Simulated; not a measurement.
# B2W (P6/mmm): notebook

The runs below take B2W through single point, with PBE.

All numbers are computed with an electronic-structure code; they aren't measurements. Logs are shortened: lines on timing, memory, paths and dates and some standing lists are left out, and cuts for length are marked.

## (1) The structure

Symmetry: P6/mmm, No. 191, hexagonal system. The conventional cell has a = 3.020 Å, b = 3.020 Å, c = 3.050 Å, α = 90.00°, β = 90.00°, γ = 120.00°. W (site symmetry 6/mmm) has 12 B at 2.32 Å as nearest neighbours. Around B (site symmetry -6m2) lie 3 B at 1.74 Å.

## (2) Single point, PBE, 7.55 Å³/atom (volume scaled by 0.94)

The input, input.yaml:

```yaml
crystal:
  lattice:
    - [2.9583500483, 0.0, 0.0]
    - [-1.4791750242, 2.5620062951, 0.0]
    - [0.0, 0.0, 2.9877376316]
  atoms:
    - { symbol: W, position: [0.0, 0.0, 0.0] }
    - { symbol: B, position: [0.6666666667, 0.3333333333, 0.5] }
    - { symbol: B, position: [0.3333333333, 0.6666666667, 0.5] }
kpoints:
  mp_grid: { grid: [10, 10, 9] }
scf:
  occupations: { method: fermi_dirac, width: 0.05 }
hamiltonian:
  xc: pbe
  pseudopotentials: { kind: all_electron, lapw: { basis_error: 0.001 } }
output:
  forces: true
  stress: true
  eigenvalues: true
```

Potentials or basis: all-electron LAPW, scalar-relativistic.

Started as:

```bash
$ dft run input.yaml --threads 2 --pin off --max-ram 6144MiB --backend cpu --events-out ev --progress --plain --runs-dir out
```

The program printed:

```text
Warning: RAYON_NUM_THREADS=2 ignored (pool sized by the plan → 2); use --threads N
LAPW: plane waves up to 9.276 Å⁻¹, error target 1.0e-3 eV per atom; small_component_spin mean_spin; B in spheres of 0.854 Å, 5 of its electrons in bands, Dirac shells []; W in spheres of 1.304 Å, 44 of its electrons in bands, Dirac shells [] (how accurate: hamiltonian.pseudopotentials.lapw.basis_error, Limitations)
Engine: dft, x86_64-unknown-linux-gnu
Pseudopotentials: kind: all_electron
Pseudopotential: W, LAPW, valence charge 44, lapw/all_electron/scalar/gaussian/W, Koelling and Harmon's equation, gaussian nucleus
Pseudopotential: B, LAPW, valence charge 5, lapw/all_electron/scalar/gaussian/B, Koelling and Harmon's equation, gaussian nucleus
Functional definition: PBE
  parameter kappa = 0.804
  parameter beta = 0.06672455060314922
  exchange = pbe_x(kappa = kappa, mu = beta*pi^2/3)
  correlation = pbe_c(beta = beta)
Crystal: 3 atoms, lattice volume = 22.645 Å³
Basis set: ecut = 327.7988929545347 eV, 315 PW (Γ), exchange–correlation at level 2
Bands: 33, of which v1, the nominal top of the filled ones, is band 27 counted from 1 (26 counted from 0)
Symmetry: 24 space group operations
Space group: P6/mmm (ITA 191), of the structure as read, at distance tolerance 2.8e-5 Å
k-points: 70 of 900
Non-local potential: W, projectors of the file, none
Non-local potential: B, projectors of the file, none
Initial density: superposition of atomic densities (chi_scale 0.1, normalization cell, long waves kept (reshape's long-wave potential 0.00 eV rms))
Initial wavefunctions: plane waves of lowest kinetic energy (no species holds an atomic orbital)
Functional: x = pbe(κ = 0.804, μ = 0.2195149727645171), c = pbe(β = 0.06672455060314922)
iter 1 solved again at ethr=8.47e-3 eV; its pass at ethr=1.00e-1 eV (dr2=4.58e0 eV) is discarded
SCF iter   1: F=—  HF=-440555.825804 eV  |F-HF|=—  |Δ(HF+E_count)|=         —  Δρ=1.13e-1  dr2=4.58e0  ethr=8.47e-3  ⟨swp⟩=2.0  Hψ=14906  notcnv=0
preconditioner: auto → none  [metal: Δε(μ)=0.060 eV  Ē_g=27.048 eV  σ=0.050 eV  W_gap=0.28  n_scr=8 (ndim 8)  ℏωp=44.1 eV  f_vac=0.000  D(μ)=0.54/eV (n_scr^D=0)  sad-step TF]
SCF iter   2: F=—  HF=-440554.239099 eV  |F-HF|=—  |Δ(HF+E_count)|=    1.59e0  Δρ=4.04e-2  dr2=6.05e-1  ethr=8.47e-3  ⟨swp⟩=2.9  Hψ=6450  notcnv=0
iter 3 solved again at ethr=1.34e-5 eV; its pass at ethr=1.12e-3 eV (dr2=7.24e-3 eV) is discarded
SCF iter   3: F=—  HF=-440554.047007 eV  |F-HF|=—  |Δ(HF+E_count)|=   1.92e-1  Δρ=8.28e-3  dr2=7.25e-3  ethr=1.34e-5  ⟨swp⟩=2.0  Hψ=12121  notcnv=0
SCF iter   4: F=—  HF=-440554.039586 eV  |F-HF|=—  |Δ(HF+E_count)|=         —  Δρ=4.10e-3  dr2=2.13e-3  ethr=1.34e-5  ⟨swp⟩=2.0  Hψ=6540  notcnv=0
the basis was enlarged: its passes take 120.8 KiB over the memory plan, 2 of 2 planned eigensolver slots
SCF iter   5: F=—  HF=-440554.032180 eV  |F-HF|=—  |Δ(HF+E_count)|=   7.41e-3  Δρ=1.16e-3  dr2=1.20e-4  ethr=3.94e-6  ⟨swp⟩=3.0  Hψ=6682  notcnv=0
SCF iter   6: F=—  HF=-440554.032180 eV  |F-HF|=—  |Δ(HF+E_count)|=   2.63e-7  Δρ=1.72e-4  dr2=3.31e-6  ethr=2.22e-7  ⟨swp⟩=2.0  Hψ=6538  notcnv=0
SCF iter   7: F=—  HF=-440554.032182 eV  |F-HF|=—  |Δ(HF+E_count)|=   1.49e-6  Δρ=3.51e-5  dr2=2.38e-7  ethr=6.12e-9  ⟨swp⟩=3.0  Hψ=6681  notcnv=0
SCF iter   8: F=-440554.032182 eV  HF=-440554.032182 eV  |F-HF|=3.20e-9  |Δ(HF+E_count)|=   6.23e-9  Δρ=4.08e-6  dr2=1.27e-9  ethr=4.41e-10  ⟨swp⟩=3.0  Hψ=6795  notcnv=0
SCF 1 converged in 8 iterations: F = -440554.032182 eV  dr2 = 1.27e-9
SCF converged after 8 iterations
Free energy (F): -440554.032182 eV
Harris-Foulkes:  -440554.032182 eV  (|F-HF|=3.20e-9)
Internal energy: -440554.023610 eV  (E = F + TS)
E sigma→0 (E₀):  -440554.027896 eV
Entropy (-TS):   -0.008571 eV (-2.857 meV/atom)
Fermi energy:    29.207239 eV
--- Per-component energies (eV) ---
  E_band       = -4862.491043
  E_kinetic    = 493257.254896
  E_xc         = -9064.449366
  E_electrostatic = -924746.829140  (all electrons and nuclei)
  E_smearing   = -0.008571  (= −TS)
  E_closure    = 0.000000  (closes the sum)
  E_atoms      = -440529.762747  (free atoms, spherical and without spin; not in F)
  Σ components = -440554.032182   (vs F -440554.032182, Δ=0.00e0)
  Basis errors (estimates in eV, not in F): energy 3.8e-4 per atom: plane waves 3.4e-4 (1.8e-4 summed), levels above the bands 4.6e-64, relativity 2.9e-8, radial functions 4.2e-5, core shells 1.2e-7; eigenvalues (radial functions only) 3.7e-6; not estimated: angular momenta, meshes, grids; target (lapw.basis_error) 1.0e-3; muffin-tin radii B 0.854 Å, W 1.304 Å
--- Forces (eV/Å), atoms counted from 1 ---
  atom   1  W      0.00000000     0.00000000     0.00000000
  atom   2  B      0.00000000     0.00000000     0.00000000
  atom   3  B     -0.00000000    -0.00000000     0.00000000
  max |Σ_I F_I| component: 2.78e-17 eV/Å
--- Stress (GPa, compression-positive) ---
       64.659550       0.000000       0.000000
        0.000000      64.659550       0.000000
        0.000000       0.000000      81.908135
  P = ⅓ Tr σ = 70.4091 GPa (704.091 kbar)
--- Band table (eV; the first three rows and the last of 70) ---
  k-point 0: bands = ["-389.7740", "-389.7554", "-389.7554", "-204.8276", "-204.8232", "-204.8232", "-204.8082", "-204.8082", "-145.3354", "-145.3125", "-45.9243", "-10.3378", "-10.0260", "-10.0260", "-0.0251", "-0.0237", "-0.0237", "-0.0185", "-0.0185", "-0.0137", "0.0262", "11.8515", "22.4950", "22.4950", "22.5459", "25.3187", "29.6804", "29.6804", "32.7917", "32.7917", "32.7977", "32.7977", "33.1096"]
  k-point 1: bands = ["-389.7740", "-389.7554", "-389.7554", "-204.8276", "-204.8232", "-204.8232", "-204.8082", "-204.8082", "-145.3354", "-145.3125", "-45.9216", "-10.4040", "-10.0201", "-10.0201", "-0.0273", "-0.0222", "-0.0222", "-0.0193", "-0.0193", "-0.0137", "0.0262", "12.1309", "21.9997", "22.6813", "22.6813", "25.7557", "28.5491", "28.5491", "32.1338", "32.1338", "33.0238", "34.3345", "34.3345"]
  k-point 2: bands = ["-389.7740", "-389.7554", "-389.7554", "-204.8276", "-204.8232", "-204.8232", "-204.8082", "-204.8082", "-145.3354", "-145.3125", "-45.9147", "-10.5684", "-10.0049", "-10.0049", "-0.0328", "-0.0211", "-0.0211", "-0.0185", "-0.0185", "-0.0137", "0.0263", "12.9176", "20.7096", "23.2367", "23.2367", "26.8837", "27.0118", "27.0118", "30.5703", "30.5703", "32.8210", "37.0668", "37.0668"]
  k-point 69: bands = ["-389.7740", "-389.7554", "-389.7554", "-204.8276", "-204.8232", "-204.8232", "-204.8082", "-204.8082", "-145.3254", "-145.3225", "-45.8473", "-10.6875", "-10.5438", "-10.4054", "-0.0300", "-0.0222", "-0.0198", "-0.0192", "-0.0155", "-0.0041", "0.0131", "16.3581", "17.3225", "21.3568", "22.5427", "22.7503", "31.1444", "33.3704", "33.5570", "34.0210", "35.3039", "35.4695", "38.3171"]
```

Run time: 19 s. Hardware: 2 threads of Intel Xeon at 2.50GHz (Skylake/Cascade Lake), shared host; peak memory 0.43 GiB.

What came out:

```yaml
Free_energy: -440554.0322 eV
Pressure: 70.4 GPa
Band_gap_on_the_k_mesh: none (metal or under the smearing width)
```

## (3) Single point, PBE, 7.71 Å³/atom (volume scaled by 0.96)

input.yaml: that of step 2 with these lines changed.

```diff
@@ -2,5 +2,5 @@
   lattice:
-    - [2.9583500483, 0.0, 0.0]
-    - [-1.4791750242, 2.5620062951, 0.0]
-    - [0.0, 0.0, 2.9877376316]
+    - [2.9791841858, 0.0, 0.0]
+    - [-1.4895920929, 2.5800491874, 0.0]
+    - [0.0, 0.0, 3.0087787307]
   atoms:
```

Potentials or basis: all-electron LAPW, scalar-relativistic.

Started as:

```bash
$ dft run input.yaml --threads 2 --pin off --max-ram 6144MiB --backend cpu --events-out ev --progress --plain --runs-dir out
```

Wall time 18 s (2 threads of Intel Xeon at 2.50GHz (Skylake/Cascade Lake), shared host); peak memory 0.43 GiB.

Results (log left out):

| Item | Value |
| --- | --- |
| Free energy | -440554.2255 eV |
| Pressure | 58.4 GPa |
| Band gap on the k mesh | none (metal or under the smearing width) |

## (4) Single point, PBE, 7.87 Å³/atom (volume scaled by 0.98)

input.yaml: that of step 3 with these lines changed.

```diff
@@ -2,5 +2,5 @@
   lattice:
-    - [2.9791841858, 0.0, 0.0]
-    - [-1.4895920929, 2.5800491874, 0.0]
-    - [0.0, 0.0, 3.0087787307]
+    - [2.9997309329, 0.0, 0.0]
+    - [-1.4998654665, 2.5978431924, 0.0]
+    - [0.0, 0.0, 3.0295295846]
   atoms:
```

Started as:

```bash
$ dft run input.yaml --threads 2 --pin off --max-ram 6144MiB --backend cpu --events-out ev --progress --plain --runs-dir out
```

It took 18 s on 2 threads of Intel Xeon at 2.50GHz (Skylake/Cascade Lake), shared host; peak memory 0.43 GiB.

It converged, with:

* Free energy: -440554.3844 eV
* Pressure: 47.5 GPa
* Band gap on the k mesh: none (metal or under the smearing width)

## (5) Single point, PBE, 8.03 Å³/atom

input.yaml: that of step 4 with these lines changed.

```diff
@@ -2,5 +2,5 @@
   lattice:
-    - [2.9997309329, 0.0, 0.0]
-    - [-1.4998654665, 2.5978431924, 0.0]
-    - [0.0, 0.0, 3.0295295846]
+    - [3.02, 0.0, 0.0]
+    - [-1.51, 2.6153967194, 0.0]
+    - [0.0, 0.0, 3.05]
   atoms:
```

Started as:

```bash
$ dft run input.yaml --threads 2 --pin off --max-ram 6144MiB --backend cpu --events-out ev --progress --plain --runs-dir out
```

Run time: 19 s. Hardware: 2 threads of Intel Xeon at 2.50GHz (Skylake/Cascade Lake), shared host; peak memory 0.44 GiB.

The run converged. Its results:

* Free energy: -440554.5119 eV
* Pressure: 37.5 GPa
* Band gap on the k mesh: none (metal or under the smearing width)

## (6) Single point, PBE, 8.19 Å³/atom (volume scaled by 1.02)

input.yaml: that of step 5 with these lines changed.

```diff
@@ -2,5 +2,5 @@
   lattice:
-    - [3.02, 0.0, 0.0]
-    - [-1.51, 2.6153967194, 0.0]
-    - [0.0, 0.0, 3.05]
+    - [3.0400005829, 0.0, 0.0]
+    - [-1.5200002914, 2.6327177323, 0.0]
+    - [0.0, 0.0, 3.0701992642]
   atoms:
```

Potentials or basis: all-electron LAPW, scalar-relativistic.

Started as:

```bash
$ dft run input.yaml --threads 2 --pin off --max-ram 6144MiB --backend cpu --events-out ev --progress --plain --runs-dir out
```

Wall time 18 s (2 threads of Intel Xeon at 2.50GHz (Skylake/Cascade Lake), shared host); peak memory 0.43 GiB.

Results (log left out):

| Quantity | Value |
| --- | --- |
| Free energy | -440554.6109 eV |
| Pressure | 28.5 GPa |
| Band gap on the k mesh | none (metal or under the smearing width) |

## (7) Single point, PBE, 8.35 Å³/atom (volume scaled by 1.04)

input.yaml: that of step 6 with these lines changed.

```diff
@@ -2,5 +2,5 @@
   lattice:
-    - [3.0400005829, 0.0, 0.0]
-    - [-1.5200002914, 2.6327177323, 0.0]
-    - [0.0, 0.0, 3.0701992642]
+    - [3.0597413995, 0.0, 0.0]
+    - [-1.5298706998, 2.649813781, 0.0]
+    - [0.0, 0.0, 3.0901361817]
   atoms:
```

Started as:

```bash
$ dft run input.yaml --threads 2 --pin off --max-ram 6144MiB --backend cpu --events-out ev --progress --plain --runs-dir out
```

It took 17 s on 2 threads of Intel Xeon at 2.50GHz (Skylake/Cascade Lake), shared host; peak memory 0.41 GiB.

Results (log left out):

```yaml
Free_energy: -440554.6840 eV
Pressure: 20.2 GPa
Band_gap_on_the_k_mesh: none (metal or under the smearing width)
```

## (8) Single point, PBE, 8.51 Å³/atom (volume scaled by 1.06)

input.yaml: that of step 7 with these lines changed.

```diff
@@ -2,5 +2,5 @@
   lattice:
-    - [3.0597413995, 0.0, 0.0]
-    - [-1.5298706998, 2.649813781, 0.0]
-    - [0.0, 0.0, 3.0901361817]
+    - [3.0792307237, 0.0, 0.0]
+    - [-1.5396153619, 2.6666920308, 0.0]
+    - [0.0, 0.0, 3.1098191084]
   atoms:
```

Started as:

```bash
$ dft run input.yaml --threads 2 --pin off --max-ram 6144MiB --backend cpu --events-out ev --progress --plain --runs-dir out
```

Run time: 16 s. Hardware: 2 threads of Intel Xeon at 2.50GHz (Skylake/Cascade Lake), shared host; peak memory 0.41 GiB.

It converged, with:

```yaml
Free_energy: -440554.7333 eV
Pressure: 12.7 GPa
Band_gap_on_the_k_mesh: none (metal or under the smearing width)
```

## (9) The reference run

An earlier run on the cell as given: functional PBE; potentials or basis all-electron LAPW, scalar-relativistic; cutoff 314 eV (chosen from the basis error); basis error allowed 0.001 eV/atom; k mesh 10 × 10 × 9; occupations fermi-dirac, width 0.05 eV; no spin polarisation.

* Pressure: 37.5 GPa
* Band gap on the k mesh: none (metal or under the smearing width)
* Loewdin charges: W +0.76; B -0.35 e
